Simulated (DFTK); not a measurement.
Crystal: SiC (Moissanite 3C).

```xyz
2
Lattice="0.0000 2.1790 2.1790 2.1790 0.0000 2.1790 2.1790 2.1790 0.0000" Properties=species:S:1:pos:R:3 pbc="T T T"
Si    0.0000    0.0000    0.0000
C     3.2685    3.2685    3.2685
```

Base run:

```yaml
Program: DFTK 0.8.2
Functional: RPBE
Potentials_or_basis: SG15 1.2 (PBE)
Cutoff: 1225 eV
k_mesh: 10 × 10 × 10
Occupations: fermi-dirac, width 0.05 eV
Spin: no spin polarisation
```

Its results: band gap on the k mesh 1.45 eV, indirect (least direct gap 4.59 eV); pressure 4.0 GPa.

Task: After a change of settings the same cell gave: band gap on the k mesh 1.72 eV, indirect (least direct gap 5.08 eV); pressure 1.2 GPa. Which change was it?
A. functional from RPBE to PBEsol
B. functional from RPBE to WC
C. functional from RPBE to r2SCAN
D. functional from RPBE to LDA

Result: C.

r2SCAN gives the wider gap, since meta-GGAs in the generalised Kohn-Sham scheme recover part of the derivative discontinuity.

Caveats: the potentials were made for another functional, which shifts forces and pressure.

Runs at the PBE level aren't shown here.

Cost: 10 timed runs behind this (inputs of 2 atoms) needed 69 s to 3.2 min of wall time each (median 81 s), on one thread of AMD EPYC 9R45 (Zen 5) or Intel Xeon 6975P-C (Granite Rapids). Of these: LDA single point, 69 s; TASK single point, 3.2 min. Each time covers all that its run computed. The hosts were shared with other jobs, which can slow a run.
